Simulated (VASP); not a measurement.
# EuS (Fm-3m) in VASP: a series of runs, part 2 of 2

VASP 6.6.1. The steps go on from the part before.

**4. Phonons, PBE+U, collinear spin, ferromagnetic start**

Contents of INCAR:

```
ALGO     = Normal         # electronic algorithm
EDIFF    = 1E-8           # SCF threshold, eV
ENCUT    = 600            # plane-wave cutoff, eV
GGA      = PE             # functional
GGA_COMPAT= False        
IBRION   = 6              # ionic algorithm
ISIF     = 2              # what is computed and relaxed
ISMEAR   = 0              # smearing method
ISPIN    = 2              # spin polarisation
LASPH    = True           # aspherical terms in the spheres
LCHARG   = True           # write CHGCAR
LDAU     = True           # DFT+U
LDAUJ    = 0 0          
LDAUL    = 3 -1           # shell
LDAUPRINT= 1            
LDAUTYPE = 2            
LDAUU    = 6 0            # U, eV
LMAXMIX  = 6              # l up to which the mixer works
LORBIT   = 11             # projections on sites
LREAL    = False          # projectors in reciprocal space
LWAVE    = False          # write WAVECAR
MAGMOM   = 7.56 0         # initial moments
NBANDS   = 22             # bands
NELM     = 200            # most SCF steps
NFREE    = 2            
NSW      = 1              # ionic steps
POTIM    = 0.015          # step
PREC     = Accurate       # precision mode
SIGMA    = 0.02           # smearing width, eV
```

Contents of KPOINTS:

```
k-points
0
Gamma
  12 12 12
```

Contents of POSCAR:

```
EuS
1.0
    0.0000000000      2.9983801410      2.9983801410
    2.9983801410      0.0000000000      2.9983801410
    2.9983801410      2.9983801410      0.0000000000
Eu S
1 1
Direct
    0.0000000000      0.0000000000      0.0000000000
    0.5000000000      0.5000000000      0.5000000000
```

Potentials or basis: VASP PAW PBE potentials, release 64 (Eu, S).

Run with:

```sh
$ cat potpaw_PBE.64/Eu/POTCAR potpaw_PBE.64/S/POTCAR > POTCAR
$ mpirun -np 1 vasp_std > vasp.out
```

OUTCAR:

```text
EDIFF = 1E-8
   ENCUT = 600
   GGA = PE
   IBRION = 6
   ISIF = 2
   ISMEAR = 0
   ISPIN = 2
   LASPH = True
   LORBIT = 11
   LREAL = False
   NELM = 200
   NFREE = 2
   NSW = 1
   POTIM = 0.015
   PREC = Accurate

 ion  position               nearest neighbor table
   1  0.000  0.000  0.000-   2 3.00   2 3.00   2 3.00   2 3.00   2 3.00   2 3.00
   2  0.500  0.500  0.500-   1 3.00   1 3.00   1 3.00   1 3.00   1 3.00   1 3.00

  LATTYP: Found a face centered cubic cell.
 ALAT       =     5.9967602820

  Lattice vectors:

 A1 = (   0.0000000000,   2.9983801410,   2.9983801410)
 A2 = (   2.9983801410,   0.0000000000,   2.9983801410)
 A3 = (   2.9983801410,   2.9983801410,   0.0000000000)

Analysis of symmetry for initial positions (statically):
=====================================================================
 Subroutine PRICEL returns:
 Original cell was already a primitive cell.

 Routine SETGRP: Setting up the symmetry group for a
 face centered cubic supercell.

 Subroutine GETGRP returns: Found 48 space group operations
 (whereof 48 operations were pure point group operations)
 out of a pool of 48 trial point group operations.

The static configuration has the point symmetry O_h .

Analysis of symmetry for dynamics (positions and initial velocities):
=====================================================================
 Subroutine PRICEL returns:
 Original cell was already a primitive cell.

 Routine SETGRP: Setting up the symmetry group for a
 face centered cubic supercell.

 Subroutine GETGRP returns: Found 48 space group operations
 (whereof 48 operations were pure point group operations)
 out of a pool of 48 trial point group operations.

The dynamic configuration has the point symmetry O_h .

Analysis of structural, dynamic, and magnetic symmetry:
=====================================================================
 Subroutine PRICEL returns:
 Original cell was already a primitive cell.

 Routine SETGRP: Setting up the symmetry group for a
 face centered cubic supercell.

 Subroutine GETGRP returns: Found 48 space group operations
[... 328 lines left out ...]
  o =  0.0007  v =  0.0000  0.0000  0.0000  0.0000  0.0000  0.0000  0.0000 -0.0000  0.0000  0.0000  0.0002 -0.0000  1.0000 -0.0000      0.0000  0.0000  0.0000  0.0000  0.0000  0.0000  0.0000  0.0000  0.0000  0.0000  0.0000  0.0000  0.0000  0.0000
  o =  0.0024  v =  0.0000  0.0000  0.0000  0.0000  0.0000  0.0000  0.0000  0.0002 -0.0000  0.0002  1.0000  0.0000 -0.0002 -0.0000      0.0000  0.0000  0.0000  0.0000  0.0000  0.0000  0.0000  0.0000  0.0000  0.0000  0.0000  0.0000  0.0000  0.0000
  o =  0.0024  v =  0.0000  0.0000  0.0000  0.0000  0.0000  0.0000  0.0000 -0.7907 -0.0000 -0.6122  0.0003 -0.0000 -0.0000  0.0000      0.0000  0.0000  0.0000  0.0000  0.0000  0.0000  0.0000  0.0000  0.0000  0.0000  0.0000  0.0000  0.0000  0.0000
  o =  0.0024  v =  0.0000  0.0000  0.0000  0.0000  0.0000  0.0000  0.0000  0.0000 -0.0000  0.0000  0.0000 -0.6124  0.0000  0.7906      0.0000  0.0000  0.0000  0.0000  0.0000  0.0000  0.0000  0.0000  0.0000  0.0000  0.0000  0.0000  0.0000  0.0000
  o =  0.9747  v =  0.0000  0.0000  0.0000  0.0000 -0.6124 -0.0000  0.7906  0.0000  0.0000  0.0000  0.0000  0.0000  0.0000  0.0000      0.0000  0.0000  0.0000  0.0000  0.0000  0.0000  0.0000  0.0000  0.0000  0.0000  0.0000  0.0000  0.0000  0.0000
  o =  0.9747  v =  0.7910 -0.0000  0.6118 -0.0001  0.0000  0.0000 -0.0000  0.0000  0.0000  0.0000  0.0000  0.0000  0.0000  0.0000      0.0000  0.0000  0.0000  0.0000  0.0000  0.0000  0.0000  0.0000  0.0000  0.0000  0.0000  0.0000  0.0000  0.0000
  o =  0.9747  v =  0.0001  0.0000  0.0000  1.0000  0.0000 -0.0007 -0.0000  0.0000  0.0000  0.0000  0.0000  0.0000  0.0000  0.0000      0.0000  0.0000  0.0000  0.0000  0.0000  0.0000  0.0000  0.0000  0.0000  0.0000  0.0000  0.0000  0.0000  0.0000
  o =  0.9760  v =  0.0000  1.0000 -0.0000 -0.0000  0.0000 -0.0000  0.0000  0.0000  0.0000  0.0000  0.0000  0.0000  0.0000  0.0000      0.0000  0.0000  0.0000  0.0000  0.0000  0.0000  0.0000  0.0000  0.0000  0.0000  0.0000  0.0000  0.0000  0.0000
  o =  0.9765  v = -0.0000  0.0000  0.0000  0.0007 -0.0000  1.0000 -0.0000  0.0000  0.0000  0.0000  0.0000  0.0000  0.0000  0.0000      0.0000  0.0000  0.0000  0.0000  0.0000  0.0000  0.0000  0.0000  0.0000  0.0000  0.0000  0.0000  0.0000  0.0000
  o =  0.9765  v =  0.6118 -0.0000 -0.7910  0.0000  0.0000  0.0000  0.0000  0.0000  0.0000  0.0000  0.0000  0.0000  0.0000  0.0000      0.0000  0.0000  0.0000  0.0000  0.0000  0.0000  0.0000  0.0000  0.0000  0.0000  0.0000  0.0000  0.0000  0.0000
  o =  0.9765  v =  0.0000  0.0000 -0.0000 -0.0000 -0.7906 -0.0000 -0.6124  0.0000  0.0000  0.0000  0.0000  0.0000  0.0000  0.0000      0.0000  0.0000  0.0000  0.0000  0.0000  0.0000  0.0000  0.0000  0.0000  0.0000  0.0000  0.0000  0.0000  0.0000

--------------------------------------- Ionic step        5  -------------------------------------------

 number of electron      22.9999998 magnetization       6.9999998

 Free energy of the ion-electron system (eV)
  ---------------------------------------------------
  ext. energy  EPLUGINS =         0.00000000
  ---------------------------------------------------
  free energy    TOTEN  =       -19.14563158 eV

  energy without entropy =      -19.14563158  energy(sigma->0) =      -19.14563158

 E-fermi :   3.2655     XC(G=0):  -9.4603

 val. band max:        3.0623031853   @ k =   0.0000   0.0000   0.0000
 cond. band min:       3.5892875965   @ k =   0.0000   0.5000   0.5000
 fundamental gap:      0.5269844111
 Fermi energy:         3.2655187397

 spin component 1

 k-point     1 :       0.0000    0.0000    0.0000
  band No.  band energies     occupation
      1     -36.5550      1.00000
      2     -15.4393      1.00000
      3     -15.4392      1.00000
      4     -15.4392      1.00000
      5      -9.2227      1.00000
      6       1.1552      1.00000
[... 1224 lines left out ...]
  FREE ENERGIE OF THE ION-ELECTRON SYSTEM (eV)
  ---------------------------------------------------
  free  energy   TOTEN  =       -19.1456315830 eV

  energy  without entropy=      -19.1456315830  energy(sigma->0) =      -19.14563158

 INTERNAL STRAIN TENSORS FROM DISPLACED ATOMS
 ============================================

 INTERNAL STRAIN TENSOR FOR ION    1 for displacements in x,y,z  (eV/Angst):
          X           Y           Z          XY          YZ          ZX
  --------------------------------------------------------------------------------
  x     0.00000     0.00000     0.00000     0.00000     0.00000     0.00000
  y     0.00000     0.00000     0.00000     0.00000     0.00000     0.00000
  z     0.00000     0.00000     0.00000     0.00000     0.00000     0.00000

 INTERNAL STRAIN TENSOR FOR ION    2 for displacements in x,y,z  (eV/Angst):
          X           Y           Z          XY          YZ          ZX
  --------------------------------------------------------------------------------
  x     0.00000     0.00000     0.00000     0.00000     0.00000     0.00000
  y     0.00000     0.00000     0.00000     0.00000     0.00000     0.00000
  z     0.00000     0.00000     0.00000     0.00000     0.00000     0.00000

 Eigenvectors and eigenvalues of the dynamical matrix
 ----------------------------------------------------

   1 f  =    4.843116 THz    30.430198 2PiTHz  161.548974 cm-1    20.029511 meV
             X         Y         Z           dx          dy          dz
      0.000000  0.000000  0.000000     0.000000   -0.416638   -0.000000
      2.998380  2.998380  2.998380    -0.000000    0.909072   -0.000000
[... 21 lines left out ...]
   6 f/i=    0.004184 THz     0.026291 2PiTHz    0.139574 cm-1     0.017305 meV
             X         Y         Z           dx          dy          dz
      0.000000  0.000000  0.000000    -0.633097    0.617068    0.211725
      2.998380  2.998380  2.998380    -0.290156    0.282809    0.097036

 ELASTIC MODULI CONTR FROM IONIC RELAXATION (kBar)
 Direction    XX          YY          ZZ          XY          YZ          ZX
 --------------------------------------------------------------------------------
 XX           0.0000      0.0000      0.0000      0.0000      0.0000      0.0000
 YY           0.0000      0.0000      0.0000      0.0000      0.0000      0.0000
 ZZ           0.0000      0.0000      0.0000      0.0000      0.0000      0.0000
 XY           0.0000      0.0000      0.0000      0.0000      0.0000      0.0000
 YZ           0.0000      0.0000      0.0000      0.0000      0.0000      0.0000
 ZX           0.0000      0.0000      0.0000      0.0000      0.0000      0.0000
 --------------------------------------------------------------------------------

 total charge

# of ion       s       p       d       f       tot
--------------------------------------------------
    1        2.028   5.788   0.235   6.831  14.882
    2        1.316   2.445   0.000   0.000   3.761
--------------------------------------------------
tot          3.345   8.232   0.235   6.831  18.643

 magnetization (x)

# of ion       s       p       d       f       tot
--------------------------------------------------
    1       -0.016  -0.118   0.043   6.814   6.723
    2       -0.006  -0.055   0.000   0.000  -0.061
--------------------------------------------------
tot         -0.022  -0.173   0.043   6.814   6.663
```

Wall time 28 min (1 thread of Intel Xeon Platinum 8259CL at 2.50GHz (Skylake/Cascade Lake), shared host); peak memory 0.75 GiB.

What came out:

```
Net moment                                              : 7.00 μB per cell
Site moments                                            : Eu +6.72; S -0.06 μB
Valence electrons inside the program's atomic spheres   : Eu 14.88; S 3.76
Highest phonon frequency at Γ, LO-TO splitting left out : 162 cm⁻¹
```

Phonon frequencies in cm⁻¹ (negative: imaginary):
```
              q point        frequencies
(0.000, 0.000, 0.000)  0 0 0 162 162 162
```

Eigenvalues of the final occupation matrices:
| site | spin | trace | eigenvalues |
| --- | --- | --- | --- |
| site 1 f | 1 | 6.83 | 0.97 0.97 0.97 0.98 0.98 0.98 0.98 |
| site 1 f | 2 | 0.01 | 0.00 0.00 0.00 0.00 0.00 0.00 0.00 |

Caveat: spin-orbit coupling is left out, which moves the levels of the heavy elements; a cell with one magnetic atom can't hold antiferromagnetic order, which such compounds often take.

**5. Summary**

| task | cell | gap on the mesh (eV) | pressure (GPa) | moment (μB) |
| --- | --- | --- | --- | --- |
| single point | as given | 0.53 | 0.0 | 7.00 |
| relaxation of cell and atoms | relaxed | 0.53 | 0.0 | 7.00 |
| phonons | as given | - | - | 7.00 |

Alike in all rows: level PBE+U; potentials or basis VASP PAW PBE potentials, release 64 (Eu, S); spin collinear, ferromagnetic start; Eu f U = 6.0 eV; k mesh 12 × 12 × 12; cutoff (eV) 600; smearing gaussian 0.02 eV.

Caveats: spin-orbit coupling is left out, which moves the levels of the heavy elements; a cell with one magnetic atom can't hold antiferromagnetic order, which such compounds often take.

Absolute energies hang on the potentials; compare differences alone.
